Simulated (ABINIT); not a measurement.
Crystal: La3AlN.

```
La Al N
1.0
     5.09752    0.00000    0.00000
     0.00000    5.09752    0.00000
     0.00000    0.00000    5.09752
La Al N
3 1 1
Direct
  0.50000 0.00000 0.50000
  0.00000 0.50000 0.50000
  0.50000 0.50000 0.00000
  0.00000 0.00000 0.00000
  0.50000 0.50000 0.50000
```

The cell comes from a database or a generator and needn't be the stable form of this composition.

```yaml
Program: ABINIT 10.8.3 (patched build)
Task: single point
Functional: PBE
Potentials_or_basis: JTH PAW PBE v2.0
Cutoff: 707 eV
k_mesh: 5 × 5 × 5
Occupations: fermi-dirac, width 0.05 eV
Spin: no spin polarisation
```

On this cell: pressure 0.3 GPa; largest force zero by symmetry; band gap on the k mesh none (metal or under the smearing width).

The same run follows on a disturbed copy (atoms moved at random, drawn with an rms of 0.05 Å):

```
La Al N
1.0
     5.09752    0.00000    0.00000
     0.00000    5.09752    0.00000
     0.00000    0.00000    5.09752
La Al N
3 1 1
Direct
  0.49881 0.00094 0.49748
  0.00001 0.49875 0.50748
  0.50423 0.48808 0.99854
  0.99447 0.00300 0.00624
  0.50324 0.51281 0.49629
```

Question: What does the disturbed cell give?

Answer: The energy (extrapolated to zero smearing) moves by +5.6 meV/atom; pressure 0.4 GPa; largest force 0.377 eV/Å; band gap on the k mesh none (metal or under the smearing width).

Forces on the atoms (eV/Å):
```
La   0.008 -0.060 -0.007
La   0.053  0.153 -0.144
La  -0.064  0.293  0.102
Al   0.065 -0.031 -0.057
N   -0.063 -0.356  0.106
```

Stress tensor (GPa, compression positive):
```
 0.36 -0.03 -0.02
-0.03  0.41 -0.02
-0.02 -0.02  0.28
```

Cost: of two timed runs behind this (PBE single point; inputs of 5 atoms), the shorter took 79 s of wall time and the longer 8.4 min, on one thread of Intel Xeon Platinum 8488C (Sapphire Rapids). Launch command: `abinit run.abi > log 2>&1`. The hosts were shared, so the times are rough.
